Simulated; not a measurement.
# TiPd: the effect of functional

TiPd:

```xyz
2
Lattice="3.2218 0.0000 0.0000 0.0000 3.2218 0.0000 0.0000 0.0000 3.2218" Properties=species:S:1:pos:R:3 pbc="T T T"
Pd    0.0000    0.0000    0.0000
Ti    1.6109    1.6109    1.6109
```

The cell isn't the ideal one: volume scaled by 1.04.

Alike in all runs:

* Program: an electronic-structure code
* Task: single point
* Potentials or basis: built-in PAW
* k mesh: 8 × 8 × 8
* Occupations: fermi-dirac, width 0.05 eV
* Spin: no spin polarisation

One run gave: pressure -11.8 GPa. Which functional did it use?
A. PBEsol
B. r2SCAN
C. LDA

A.

```tsv
functional	cutoff	pressure (GPa)
LDA	420 eV (not typed: the program's choice for these potentials)	-16.1
PBEsol	420 eV (not typed: the program's choice for these potentials)	-11.8
r2SCAN	500 eV (not typed: the program's choice for these potentials)	-8.9
```

Caveats: the PAW data sets come from PBE, with cores solved anew for the run's functional, which leaves a small shift of forces and pressure.

Wall times with 2 atoms in the input: PBEsol single point, 3.2 s; LDA single point, 5.6 s; r2SCAN single point, 9.3 s. They ran on 2 threads of Intel Xeon at 2.5 GHz (Skylake/Cascade Lake). Each time covers all that its run computed. The hosts were shared with other jobs. The program was a development build.
